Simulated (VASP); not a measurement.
# LuBi2ClO4 under changes of volume

One of the cells (16.062 Å³/atom); the others are scaled copies at fixed shape and fractional positions:

```
Bi Lu Cl O
1.0
     3.82040    0.00000    0.00000
     0.00000    3.82040    0.00000
     0.00000    0.00000    8.80358
Bi Lu Cl O
2 1 1 4
Direct
  0.50000 0.50000 0.28098
  0.50000 0.50000 0.71902
  0.00000 0.00000 0.00000
  0.00000 0.00000 0.50000
  0.00000 0.50000 0.15214
  0.50000 0.00000 0.15214
  0.00000 0.50000 0.84786
  0.50000 0.00000 0.84786
```

- Program: VASP 6.6.1
- Functional: PBEsol
- Potentials or basis: VASP PAW PBE potentials, release 64 (Bi_d, Lu, Cl, O)
- Cutoff: 520 eV
- k mesh: 6 × 6 × 4
- Occupations: gaussian, width 0.02 eV
- Spin: no spin polarisation

```tsv
volume (Å³/atom)	energy over the lowest point (meV/atom)	pressure (GPa)	gap on the mesh (eV)	largest force (eV/Å)
15.419	11.92	5.7	1.19	0.689
15.740	?	?	?	?
16.062	0.00	0.1	1.09	0.004
16.383	1.98	-2.3	1.04	0.304
16.704	8.55	-4.5	0.99	0.587
```

Problem. What does the run at 15.740 Å³/atom give?

Solution. Energy over the lowest point 3.11 meV/atom; pressure 2.7 GPa; gap on the mesh 1.14 eV; largest force 0.332 eV/Å.

Worked out: A Birch-Murnaghan fit of order 2 (a polynomial in V^(-2/3)) to the other rows has its minimum at 16.09 Å³/atom with B0 = V·E''(V) = 126 GPa at fixed shape and positions, which overstates the stiffness. It gives 3.15 meV/atom at 15.740 Å³/atom, against the run's 3.11, and -dE/dV = 2.9 GPa, against 2.7. A straight line through the other rows of the gap, of slope -2.49 eV per unit of ln V, gives 1.14 eV, against the run's 1.14.

Energies are extrapolated to zero smearing.

Caveats: the PAW data sets were made with another functional, which shifts forces and pressure a little; spin-orbit coupling is left out, which as a rule narrows the gap of such compounds by several tenths of an eV.

A mesh can miss the band edges.

Timing: 5 timed runs behind this (PBEsol equation of state; inputs of 8 atoms) needed 43 to 57 s of wall time each (median 50 s), on 4 MPI ranks of Intel Xeon Platinum 8488C (Sapphire Rapids). Launch command: `mpirun -np 4 vasp_std > vasp.out`. The hosts were shared with other jobs, which can slow a run.
